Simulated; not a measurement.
CaNi3:

```xyz
12
Lattice="2.4886 1.4368 7.9971 -2.4886 1.4368 7.9971 0.0000 -2.8736 7.9971" Properties=species:S:1:pos:R:3 pbc="T T T"
Ni    0.0000    0.0000   11.9956
Ni    0.0000    0.0000    7.9779
Ni    0.0000    0.0000   16.0133
Ni    1.2382   -0.7149    9.9408
Ni    0.0000    1.4297    9.9408
Ni   -1.2382   -0.7149    9.9408
Ni   -1.2382    0.7149   14.0504
Ni    0.0000   -1.4297   14.0504
Ni    1.2382    0.7149   14.0504
Ca    0.0000    0.0000    0.0000
Ca    0.0000    0.0000    3.3661
Ca    0.0000    0.0000   20.6251
```

The cell is a database's computed one.

```yaml
Program: an electronic-structure code
Task: relaxation of cell and atoms
Functional: RPBE
Potentials_or_basis: built-in PAW
Cutoff: "420 eV (not typed: the program's choice for these potentials)"
k_mesh: 6 × 6 × 6
Occupations: fermi-dirac, width 0.05 eV
Spin: collinear spin, ferromagnetic start
Starting_moments: "[1.0, 1.0, 1.0, 1.0, 1.0, 1.0, 1.0, 1.0, 1.0, 0.0, 0.0, 0.0] μB"
```

At the start: volume 14.30 Å³/atom.

Problem. Where does the relaxation end?

Solution. It ends after 6 steps and the volume is 15.20 Å³/atom (+6.3 %); space group R-3m (No. 166, to 0.05 Å); moment 2.66 μB per cell.

Step by step:
```
step  energy change (eV)  largest force (eV/Å)  volume (Å³)
   1              0.0000                0.0500       171.56
   2             -0.1932                0.0730       179.27
   3             -0.2102                0.0949       182.11
   4             -0.2123                0.0147       182.41
   5             -0.2125                0.0019       182.38
   6             -0.2146                0.0020       182.38
```

Final structure:
```xyz
12
Lattice="2.5348 1.4634 8.1942 -2.5348 1.4634 8.1942 0.0000 -2.9269 8.1942" Properties=species:S:1:pos:R:3 pbc="T T T"
Ni    0.0000    0.0000   12.2914
Ni    0.0000    0.0000    8.1677
Ni    0.0000    0.0000   16.4150
Ni    1.2579   -0.7263   10.1746
Ni    0.0000    1.4526   10.1746
Ni   -1.2579   -0.7263   10.1746
Ni   -1.2579    0.7263   14.4081
Ni    0.0000   -1.4526   14.4081
Ni    1.2579    0.7263   14.4081
Ca    0.0000    0.0000    0.0000
Ca    0.0000    0.0000    3.4457
Ca    0.0000    0.0000   21.1370
```

Caveat: the plane-wave basis is chosen anew once the cell has moved, so the energies of steps on either side of that aren't comparable; the PAW data sets come from PBE, with cores solved anew for the run's functional, which leaves a small shift of forces and pressure.

Time and hardware: the RPBE cell relaxation behind this (12 atoms in its input) needed 5.4 min (wall time) on 4 threads of Intel Xeon at 2.5 GHz (Skylake/Cascade Lake), with a peak memory of 1.5 GiB. Launch command: `dft run input.yaml --threads 4 --pin off --max-ram 11264MiB --backend cpu --events-out ev --progress --plain --runs-dir out`. The host was shared, so the time is rough. The program was a development build.
